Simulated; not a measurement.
MnV on a mismatched substrate

Method: DFT PBEsol, scalar-relativistic, plane waves, PAW. (420 eV cutoff, 18×18×18 k-mesh, Gaussian smearing of 0.10 eV, no spin polarisation)

Reference structure (relaxed):

```
CELL_PARAMETERS angstrom
2.83699 0.00000 0.00000
0.00000 2.83699 0.00000
0.00000 0.00000 2.83699
ATOMIC_POSITIONS crystal
Mn 0.00000 0.00000 0.00000
V 0.50000 0.50000 0.50000
```

The a-b plane is strained alike in both directions, as on a substrate, while c and the atoms relax within the symmetry that the strain leaves. Stress is positive in compression; energies are free energies at the smearing used, per atom. In a metal the modulus and the response of c depend on the k mesh and the smearing, and in simple metals such as Al they can be off by tens of per cent.

```tsv
strain (%)	c (Å)	σ in plane (GPa)	ΔE (meV/atom)
-3.0	2.8829	19.97	41.12
-2.0	2.8651	13.01	17.94
-1.0	2.8500	6.28	4.34
+0.0	2.8370	-0.11	0.00
+1.0	2.8236	-5.90	4.35
+2.0	2.8110	-11.18	16.68
+3.0	2.7987	-15.98	36.35
```

Q: Get the biaxial modulus twice, from the stresses and from the energies of the innermost pair.

A: From stress: M = −Δσ/Δε = (6.28 − (-5.90)) / 0.020 = 609 GPa. Two in-plane directions each store σε/2, so the energy density is Mε²: M = (mean ΔE)/(V ε²) = 4.34 meV / (11.417 Å³ × 0.010²) × 0.16022 GPa Å³/meV = 610 GPa. The two agree.

Q: How well does Mε², with M from the stresses, predict the outermost points?

A: 39.0 meV predicted against 41.1 computed at -3.0 %; 39.0 meV predicted against 36.3 computed at +3.0 %. Compression costs more than stretching, the usual sign of bonds that stiffen as they shorten.

Q: How does c respond, and up to what thickness can a film with 1 % or 2 % misfit stay coherent on a thick substrate?

A: c answers with ε_c = −0.46 ε. In an isotropic solid that ratio is 2ν/(1 − ν), so ν = r/(2 + r) = 0.19. A film of thickness h stores Mε²h per area, 60.9 mJ/m² per nm at 1 %. The Matthews–Blakeslee balance for pure edge misfit dislocations, h = b/(8πf(1 + ν)) × (ln(h/b) + 1), with b taken as the in-plane vector a = 2.84 Å, solved by iteration, gives 3.3 nm at f = 1 % and 1.1 nm at 2 %. This is an isotropic estimate in which the moduli cancel; the real Burgers vector, glide system, anisotropy and slow kinetics can shift it by a factor of a few, mostly upward.

Wall time of the runs with 2 atoms in the input, where recorded: PBEsol single point, 5.5 s on one thread of Arm Neoverse V2; PBEsol cell relaxation (6 runs), 20 to 23 s each on one thread of AMD EPYC 9R45 (Zen 5). Launch command: `dft run input.yaml --threads 1 --pin off --max-ram 2560MiB --backend cpu --events-out ev --progress --plain --runs-dir out`. The times give a sense of scale, and aren't a controlled comparison. The hosts were shared with other jobs. The program was a development build.
